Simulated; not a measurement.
BePd:

```
Pd Be
1.0
     2.81300    0.00000    0.00000
     0.00000    2.81300    0.00000
     0.00000    0.00000    2.81300
Pd Be
1 1
Direct
  0.50000 0.50000 0.50000
  0.00000 0.00000 0.00000
```

- Program: an electronic-structure code
- Task: relaxation of cell and atoms
- Functional: LDA
- Potentials or basis: all-electron LAPW, scalar-relativistic
- Basis error allowed: 0.001 eV/atom
- k mesh: 9 × 9 × 9
- Occupations: fermi-dirac, width 0.05 eV
- Spin: no spin polarisation
- Hubbard terms: Pd d U = 6 eV

At the start: volume 11.13 Å³/atom.

Problem. How do energy, volume and symmetry change on relaxing?

Solution. Over 5 steps the energy falls by 12.9 meV/atom and the volume is 10.65 Å³/atom (-4.3 %); space group Pm-3m (No. 221, to 0.05 Å).

Step by step:
```
step  energy change (eV)  largest force (eV/Å)  volume (Å³)
   1              0.0000                0.0000        22.26
   2             -0.0248                0.0000        21.11
   3             -0.0258                0.0000        21.31
   4             -0.0258                0.0000        21.30
   5             -0.0258                0.0000        21.30
```

Final structure:
```
CELL_PARAMETERS angstrom
2.77185 0.00000 0.00000
0.00000 2.77185 0.00000
0.00000 0.00000 2.77185
ATOMIC_POSITIONS crystal
Pd 0.50000 0.50000 0.50000
Be 0.00000 0.00000 0.00000
```

Caveat: U is the effective U less J, on atomic orbitals that reach past the spheres; U without spin polarisation on a metal has little footing; the U is typed as a test and isn't derived for this compound.

Time and hardware: the LDA+U cell relaxation behind this (2 atoms in its input) took 19 s (wall time) on one thread of Arm Neoverse V2, with a peak memory of 0.3 GiB. Launch command: `dft run input.yaml --threads 1 --pin off --max-ram 3072MiB --backend cpu --events-out ev --progress --plain --runs-dir out`. The host was shared with other jobs. The program was a development build.
